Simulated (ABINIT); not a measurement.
The system is BaFeO3.

```
CELL_PARAMETERS angstrom
4.02000 0.00000 0.00000
0.00000 4.02000 0.00000
0.00000 0.00000 4.02000
ATOMIC_POSITIONS crystal
Ba 0.00000 0.00000 0.00000
Fe 0.50000 0.50000 0.50000
O 0.50000 0.00000 0.50000
O 0.00000 0.50000 0.50000
O 0.50000 0.50000 0.00000
```

| Quantity | Value |
| --- | --- |
| Program | ABINIT 10.8.3 (patched build) |
| Task | relaxation of cell and atoms |
| Functional | PBEsol |
| Potentials or basis | PseudoDojo NC SR PBEsol v0.4.1 standard |
| Cutoff | 1225 eV |
| k mesh | 5 × 5 × 5 |
| Occupations | fermi-dirac, width 0.05 eV |
| Spin | collinear spin, ferromagnetic start |
| Starting moments | [0.0, 3.0, 0.0, 0.0, 0.0] μB |

At the start: pressure -12.1 GPa; volume 12.99 Å³/atom.

Problem. How do energy, volume and symmetry change on relaxing?

Solution. Over 5 steps the energy falls by 46.1 meV/atom and the volume is 11.87 Å³/atom (-8.7 %); space group Pm-3m (No. 221, to 0.05 Å); moment 3.74 μB per cell.

Step by step:
| step | energy change (eV) | largest force (eV/Å) | pressure (GPa) | volume (Å³) |
| --- | --- | --- | --- | --- |
| 1 | 0.0000 | 0.0000 | -12.07 | 64.96 |
| 2 | -0.1479 | 0.0000 | -7.76 | 62.60 |
| 3 | -0.2286 | 0.0000 | 1.33 | 58.86 |
| 4 | -0.2306 | 0.0000 | -0.07 | 59.37 |
| 5 | -0.2306 | 0.0000 | 0.00 | 59.34 |

Final structure:
```yaml
crystal:
  lattice:
    - [3.90045, 0.00000, 0.00000]
    - [0.00000, 3.90045, 0.00000]
    - [0.00000, 0.00000, 3.90045]
  atoms:
    - { symbol: Ba, position: [0.00000, 0.00000, 0.00000] }
    - { symbol: Fe, position: [0.50000, 0.50000, 0.50000] }
    - { symbol: O, position: [0.50000, 0.00000, 0.50000] }
    - { symbol: O, position: [0.00000, 0.50000, 0.50000] }
    - { symbol: O, position: [0.50000, 0.50000, 0.00000] }
```

Caveat: this set's barium file shifts pressures by 1 GPa against other sets; this release of the barium file is off; a cell with one magnetic atom can't hold antiferromagnetic order, which such compounds often take.

The PBEsol cell relaxation behind this (5 atoms in its input) took 4.3 min on 4 MPI ranks of Intel Xeon 6975P-C (Granite Rapids). Launch command: `mpirun --bind-to none -np 4 abinit run.abi > log 2>&1`. The host was shared with other jobs.
